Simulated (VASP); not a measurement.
# CuCl2 (P4/mmm) in VASP: further runs, part 3 of 3

VASP 6.6.1. Earlier steps stand in the parts before.

## (15) Equation of state, PBE, 28.82 Å³/atom (volume scaled by 0.98)

The input, INCAR:

```
ALGO = Normal
EDIFF = 1E-7
ENCUT = 520
GGA = PE
ISIF = 2
ISMEAR = -1
LASPH = True
LCHARG = False
LREAL = False
LWAVE = False
NBANDS = 20
NELM = 100
PREC = Accurate
SIGMA = 0.05
```

The input, KPOINTS:

```
k-points
0
Gamma
  6 6 6
```

The input, POSCAR:

```
CuCl2
1.0
    4.4903071663      0.0000000000      0.0000000000
    0.0000000000      4.4903071663      0.0000000000
    0.0000000000      0.0000000000      4.2887331940
Cu Cl
1 2
Direct
    0.0000000000      0.0000000000      0.0000000000
    0.0000000000      0.5000000000      0.0000000000
    0.5000000000      0.0000000000      0.0000000000
```

Potentials or basis: VASP PAW PBE potentials, release 64 (Cu, Cl).

Launch:

```bash
$ cat potpaw_PBE.64/Cu/POTCAR potpaw_PBE.64/Cl/POTCAR > POTCAR
$ mpirun -np 1 vasp_std > vasp.out
```

It took 30 s on 1 thread of Intel Xeon 6975P-C (Granite Rapids), shared host; peak memory 0.22 GiB.

The run converged. Its results:

| Property | Result |
| --- | --- |
| Free energy | -8.3013 eV |
| Pressure | 1.1 GPa |
| Band gap on the k mesh | none (metal or under the smearing width) |

Caveat: this functional lacks dispersion, which binds the layers, so the pressure and a relaxed spacing across them are unreliable; an odd number of electrons without spin polarisation forces a metal; a magnetic or distorted state may lie lower; the run has no spin polarisation; semilocal functionals often make such compounds metallic where correlation or magnetic order opens a gap, which also shifts bond lengths.

## (16) Equation of state, PBE, 30.00 Å³/atom (volume scaled by 1.02)

The input, INCAR:

```
SYSTEM = CuCl2
PREC = Accurate
ENCUT = 520
EDIFF = 1E-7
ISMEAR = -1
SIGMA = 0.05
LREAL = .FALSE.
LASPH = .TRUE.
NELM = 80
ALGO = Normal
ISIF = 2
LWAVE = .FALSE.
LCHARG = .FALSE.
GGA = PE
NBANDS = 20
```

The input, KPOINTS:

```
Automatic mesh
0
G
  6 6 6
  0 0 0
```

The input, POSCAR:

```
CuCl2
1.0
    4.5505869387      0.0000000000      0.0000000000
    0.0000000000      4.5505869387      0.0000000000
    0.0000000000      0.0000000000      4.3463069525
Cu Cl
1 2
Direct
    0.0000000000      0.0000000000      0.0000000000
    0.0000000000      0.5000000000      0.0000000000
    0.5000000000      0.0000000000      0.0000000000
```

Launch:

```bash
$ cat potpaw_PBE.64/Cu/POTCAR potpaw_PBE.64/Cl/POTCAR > POTCAR
$ mpirun -np 1 vasp_std > vasp.out
```

Wall time 32 s (1 thread of Intel Xeon 6975P-C (Granite Rapids), shared host); peak memory 0.22 GiB.

It converged, with:

* Free energy: -8.3098 eV
* Pressure: -0.3 GPa
* Band gap on the k mesh: none (metal or under the smearing width)

Caveat: this functional lacks dispersion, which binds the layers, so the pressure and a relaxed spacing across them are unreliable; an odd number of electrons without spin polarisation forces a metal; a magnetic or distorted state may lie lower; the run has no spin polarisation; semilocal functionals often make such compounds metallic where correlation or magnetic order opens a gap, which also shifts bond lengths.

## (17) Equation of state, PBE, 30.59 Å³/atom (volume scaled by 1.04)

The input, INCAR:

```
SYSTEM = CuCl2
PREC = Accurate
ENCUT = 520
EDIFF = 1E-7
ISMEAR = -1
SIGMA = 0.05
LREAL = .False.
LASPH = .True.
NELM = 80
ALGO = Normal
ISIF = 2
LWAVE = .False.
LCHARG = .False.
GGA = PE
NBANDS = 20
```

The input, KPOINTS:

```
regular mesh
0
Gamma
  6 6 6
  0 0 0
```

The input, POSCAR:

```
CuCl2
1.0
    4.5801370326      0.0000000000      0.0000000000
    0.0000000000      4.5801370326      0.0000000000
    0.0000000000      0.0000000000      4.3745305158
Cu Cl
1 2
Direct
    0.0000000000      0.0000000000      0.0000000000
    0.0000000000      0.5000000000      0.0000000000
    0.5000000000      0.0000000000      0.0000000000
```

Launch:

```bash
$ cat potpaw_PBE.64/Cu/POTCAR potpaw_PBE.64/Cl/POTCAR > POTCAR
$ mpirun -np 1 vasp_std > vasp.out
```

Run time: 34 s. Hardware: 1 thread of Intel Xeon 6975P-C (Granite Rapids), shared host; peak memory 0.22 GiB.

The run converged. Its results:

| Item | Value |
| --- | --- |
| Free energy | -8.3032 eV |
| Pressure | -0.9 GPa |
| Band gap on the k mesh | none (metal or under the smearing width) |

Caveat: this functional lacks dispersion, which binds the layers, so the pressure and a relaxed spacing across them are unreliable; an odd number of electrons without spin polarisation forces a metal; a magnetic or distorted state may lie lower; the run has no spin polarisation; semilocal functionals often make such compounds metallic where correlation or magnetic order opens a gap, which also shifts bond lengths.

## (18) Equation of state, PBE, 31.18 Å³/atom (volume scaled by 1.06)

The input, INCAR:

```
ALGO = Normal
EDIFF = 1E-7
ENCUT = 520
GGA = PE
ISIF = 2
ISMEAR = -1
LASPH = True
LCHARG = False
LREAL = False
LWAVE = False
NBANDS = 20
NELM = 80
PREC = Accurate
SIGMA = 0.05
```

The input, KPOINTS:

```
k-points
0
Gamma
  6 6 6
```

The input, POSCAR:

```
CuCl2
1.0
    4.6093106665      0.0000000000      0.0000000000
    0.0000000000      4.6093106665      0.0000000000
    0.0000000000      0.0000000000      4.4023945187
Cu Cl
1 2
Direct
    0.0000000000      0.0000000000      0.0000000000
    0.0000000000      0.5000000000      0.0000000000
    0.5000000000      0.0000000000      0.0000000000
```

Potentials or basis: VASP PAW PBE potentials, release 64 (Cu, Cl).

Launch:

```bash
$ cat potpaw_PBE.64/Cu/POTCAR potpaw_PBE.64/Cl/POTCAR > POTCAR
$ mpirun -np 1 vasp_std > vasp.out
```

It took 38 s on 1 thread of Intel Xeon 6975P-C (Granite Rapids), shared host; peak memory 0.24 GiB.

Results (log left out):

```yaml
Free_energy: -8.2903 eV
Pressure: -1.5 GPa
Band_gap_on_the_k_mesh: none (metal or under the smearing width)
```

Caveat: this functional lacks dispersion, which binds the layers, so the pressure and a relaxed spacing across them are unreliable; an odd number of electrons without spin polarisation forces a metal; a magnetic or distorted state may lie lower; the run has no spin polarisation; semilocal functionals often make such compounds metallic where correlation or magnetic order opens a gap, which also shifts bond lengths.

## (19) Equation of state, PBE

This step only gathers the single runs of the series.

What came out:

- Equilibrium volume: 29.73 Å³/atom
- Bulk modulus at fixed shape and positions: 34 GPa
- Pressure derivative of the bulk modulus: 4.8

Energy against volume, from the lowest point:
| volume (Å³/atom) | energy (meV/atom) |
| --- | --- |
| 27.648 | 17.43 |
| 28.236 | 8.49 |
| 28.824 | 2.85 |
| 29.413 | 0.12 |
| 30.001 | 0.00 |
| 30.589 | 2.21 |
| 31.177 | 6.49 |

Caveat: the cell was scaled at fixed shape and fractional positions, which overstates the stiffness of a crystal with free parameters, most of all of layers and chains; this functional lacks dispersion, which binds the layers, so the pressure and a relaxed spacing across them are unreliable; the run has no spin polarisation.

## (20) Overview

| task | level | cell | ladder | gap on the mesh (eV) | pressure (GPa) | V0 of scaled cells (Å³/atom) | B0 (GPa) | largest force (eV/Å) |
| --- | --- | --- | --- | --- | --- | --- | --- | --- |
| single point | PBEsol | as given | free | none | -1.6 | - | - | - |
| single point | PBEsol | atoms moved at random, drawn with an rms of 0.05 Å | free | none | -1.4 | - | - | 0.53 |
| equation of state | PBEsol | as given | free | - | - | 28.17 | 39 | - |
| single point | PBE | as given | - | none | 0.3 | - | - | - |
| single point | PBE | atoms moved at random, drawn with an rms of 0.05 Å | - | none | 0.5 | - | - | 0.59 |
| equation of state | PBE | as given | - | - | - | 29.73 | 34 | - |

Alike in all rows: potentials or basis VASP PAW PBE potentials, release 64 (Cu, Cl); no spin polarisation; k mesh 6 × 6 × 6; cutoff (eV) 520; smearing fermi-dirac 0.05 eV.

Caveats: the run has no spin polarisation; this functional lacks dispersion, which binds the layers, so the pressure and a relaxed spacing across them are unreliable (some runs); an odd number of electrons without spin polarisation forces a metal (some runs); a magnetic or distorted state may lie lower (some runs); semilocal functionals often make such compounds metallic where correlation or magnetic order opens a gap, which also shifts bond lengths (some runs); the PAW data sets were made with another functional, which shifts forces and pressure a little (some runs); the cell was scaled at fixed shape and fractional positions, which overstates the stiffness of a crystal with free parameters, most of all of layers and chains (some runs).

Absolute energies hang on the potentials; compare differences alone.
